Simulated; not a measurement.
Sensitivity of the gradients in BaBiO₃ to the input

Cell: a structure deposited in the COD, taken as it stands.

```cif
data_BaBiO3
_symmetry_space_group_name_H-M 'C2/m'
_symmetry_Int_Tables_number 12
_cell_length_a 10.6206
_cell_length_b 6.1322
_cell_length_c 6.1851
_cell_angle_alpha 90.000
_cell_angle_beta 125.388
_cell_angle_gamma 90.000
loop_
_atom_site_label
_atom_site_type_symbol
_atom_site_symmetry_multiplicity
_atom_site_Wyckoff_symbol
_atom_site_fract_x
_atom_site_fract_y
_atom_site_fract_z
Ba Ba 4 i 0.2490 0.0000 0.7456
Bi3 Bi 2 a 0.0000 0.0000 0.0000
Bi4 Bi 2 d 0.5000 0.0000 0.5000
O5 O 4 i 0.2611 0.0000 0.1947
O7 O 8 j 0.4645 0.7580 0.7022
```

One atom of each set is listed; the run and its k-mesh use a cell of 10 atoms with edges of 6.13, 6.13, 6.19 Å.

Reference run. All values are calculated (DFT, PBE, plane waves and PAW, scalar-relativistic, 420 eV cutoff, Γ-centred 9×9×9 k-points, Fermi–Dirac smearing 0.05 eV), not measured.

(1) The input is changed as follows: `crystal.lattice`: [[5.3102800018, -3.0661, 0.0], [5.3102800018, 3.0661, 0.0], [-3.5818286711, 0.0, 5.0423552903]] → [[2.81007804, -1.6225096, 0.0], [2.81007804, 1.6225096, 0.0], [-1.89542135, 0.0, 2.66829845]]; `scf.max_iter`: not typed → 80. What happens to V_zz (10²¹ V/m²) and η?

Answers

(1) 

```
site  V_zz reference  η reference  V_zz changed  η changed
  Ba           -5.47         0.57          59.0       0.26
 Bi3           -1.08         0.83         -7.25       0.63
 Bi4           -0.74         0.35          5.82       0.59
  O5           10.33         0.05         -3.25       0.01
  O7           10.32         0.00          2.79       0.21
```

The largest change of V_zz along a kept axis is on Ba, from -5.47 to 59.0. Where |V_zz| stays above 0.1 and the axes keep their order, η moves most on Ba, from 0.57 to 0.26. On Bi3, Bi4 V_xx and V_yy change places (or their axes turn by over 50°), so the two values of η hide a larger change. V_zz changes sign on Ba (same axis), Bi4 (same axis). On O5, O7 the largest principal value lies along another axis in the second run, so the two V_zz can't be compared directly. At these positions the changed run has forces up to 84.3 eV/Å, so its atoms aren't at their own equilibrium. Its pressure is 10577 GPa, against 5 GPa in the reference run. The gap closes in the changed run, so its gradients also hang on the k-mesh and the smearing. SCF iterations: 6 and 13. The changed input holds a lattice far too small, so its numbers aren't properties of the crystal.

On the reference run: At this cell the principal stresses reach 5 GPa in size with PBE, which can matter for small gradients. The largest force is 0.4 eV/Å, so the atoms aren't at the calculated equilibrium and relaxing them would move these values. Spin–orbit coupling is left out, which by the program's warning shifts gradients at and beside heavy atoms such as Bi by some per cent, and by up to a factor of two. With a gap of 0.3 eV under a smearing of 0.05 eV the band edges are partly filled, so small gradients can hang on the smearing and the k-mesh.

Of two timed runs behind this (inputs of 10 atoms), the shorter took 9.3 s of wall time and the longer 12 s, on 4 threads of AMD EPYC 9R45 (Zen 5). Launch command: `dft run input.yaml --threads 4 --pin off --max-ram 8192MiB --backend cpu --events-out ev --progress --plain --runs-dir out`. The hosts were shared, and the program was a development build.
